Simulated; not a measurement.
YB$_{2}$: one input, then a changed one

The cell comes from COD entry 1510853, which wasn't checked; take it as a given geometry.

First run: DFT, LDA, all-electron LAPW, scalar-relativistic.

Command: `dft run input.yaml --threads 1 --pin off --max-ram 3072MiB --backend cpu --events-out ev --progress --plain --runs-dir out` The run took 44 s on 1 thread of Arm Neoverse V2, with other jobs on the host.

```yaml
crystal:
  lattice:
    - [3.3042, 0.0, 0.0]
    - [-1.6521, 2.8615211392, 0.0]
    - [0.0, 0.0, 3.8465]
  atoms:
    - { symbol: "Y", position: [0.0, 0.0, 0.0] }
    - { symbol: B, position: [0.3333333333, 0.6666666667, 0.5] }
    - { symbol: B, position: [0.6666666667, 0.3333333333, 0.5] }
kpoints:
  mp_grid: { grid: [11, 11, 9] }
scf:
  occupations: { method: fermi_dirac, width: 0.05 }
hamiltonian:
  xc: lda
  pseudopotentials: { kind: all_electron, lapw: { basis_error: 0.001 } }
output:
  forces: true
  stress: true
relax:
  f_tol: 0.005
  max_steps: 80
  cell: {}
```

Result: converged; relaxed volume 11.568 Å³/atom; 29 SCF iterations in all.

Spin polarisation is left out, and whether a magnetic state lies lower isn't shown here.

A second run of a changed input logged this at its end:

```
Error: inconsistent input (magnetization.spin_polarized): false but per-atom `spin:`, `per_species`, `initial_magnetization`, `magnetic_field`, or `spin_locking` is set
```

Problem. What was wrong with the input?

Solution. A moment without spin polarisation, by this change (others could give a like log):
```diff
@@ -5,5 +5,5 @@
     - [0.0, 0.0, 3.8465]
   atoms:
-    - { symbol: "Y", position: [0.0, 0.0, 0.0] }
+    - { symbol: "Y", position: [0.0, 0.0, 0.0], spin: 2.0 }
     - { symbol: B, position: [0.3333333333, 0.6666666667, 0.5] }
     - { symbol: B, position: [0.6666666667, 0.3333333333, 0.5] }
@@ -12,4 +12,5 @@
 scf:
   occupations: { method: fermi_dirac, width: 0.05 }
+  max_iter: 50
 hamiltonian:
   xc: lda
```
